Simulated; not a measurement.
How much do the gradients of NbN depend on the method?

Cell: a structure deposited in the COD, whose atoms a relaxation with PBE at fixed cell left in place.

```cif
data_structure
_symmetry_space_group_name_H-M 'P 1'
_symmetry_Int_Tables_number 1
_cell_length_a 2.9670
_cell_length_b 2.9670
_cell_length_c 5.5380
_cell_angle_alpha 90.000
_cell_angle_beta 90.000
_cell_angle_gamma 120.000
_cell_volume 42.22
loop_
_atom_site_label
_atom_site_type_symbol
_atom_site_fract_x
_atom_site_fract_y
_atom_site_fract_z
_atom_site_occupancy
Nb1 Nb 0.33333 0.66667 0.25000 1
Nb2 Nb 0.66667 0.33333 0.75000 1
N3 N 0.00000 0.00000 0.00000 1
N4 N 0.00000 0.00000 0.50000 1
```

Sites (sets of like atoms) are named by element and the number of their first atom in this list.

First run. Computed with an electronic-structure code: DFT, PBE, plane waves and PAW, scalar-relativistic, collinear spin, 420 eV cutoff, Γ-centred 18×18×9 k-points, Fermi–Dirac smearing 0.05 eV. Start moments as typed (μB): 2 on each Nb, none on the rest.

```tsv
site	atom	V_zz (10²¹ V/m²)	η
Nb	1	3.83	0.00
N	3	-0.80	0.00
```

Second run. The same atoms and settings, except that the functional is r2SCAN and the cutoff is 500 eV.

(1) What does the second run give?

Results:

(1) 

```tsv
site	atom	V_zz	η	change of V_zz
Nb	1	3.22	0.00	-0.61
N	3	-0.86	0.00	-0.06
```

The largest change of V_zz is on Nb, from 3.83 to 3.22. In per cent, |V_zz| changes by -16 on Nb (all sites that start above 2).

With no gap above 0.1 eV, as in a metal, the gradients can converge slowly in k. Without spin–orbit coupling (the program notes it for Nb) the gradients can shift by some per cent, and by up to a factor of two, as the program warns. The start moments die out, and the run ends without spin.
For the first run: At this cell the PBE pressure is 5 GPa, so with PBE the cell would grow if it were relaxed.
For the second run: At this cell the principal stresses reach 5 GPa in size with r2SCAN, which can matter for small gradients. The program didn't check the stability of this electronic state in full, so a lower one may lie near.

Time and hardware: of two timed runs behind this (inputs of 4 atoms), the shorter took 16 s of wall time and the longer 39 s, on one thread of AMD EPYC 9R14 (Zen 4). Launch command: `dft run input.yaml --threads 1 --pin off --max-ram 3072MiB --backend cpu --events-out ev --progress --plain --runs-dir out`. The hosts were shared, so the times are rough. The program was a development build.
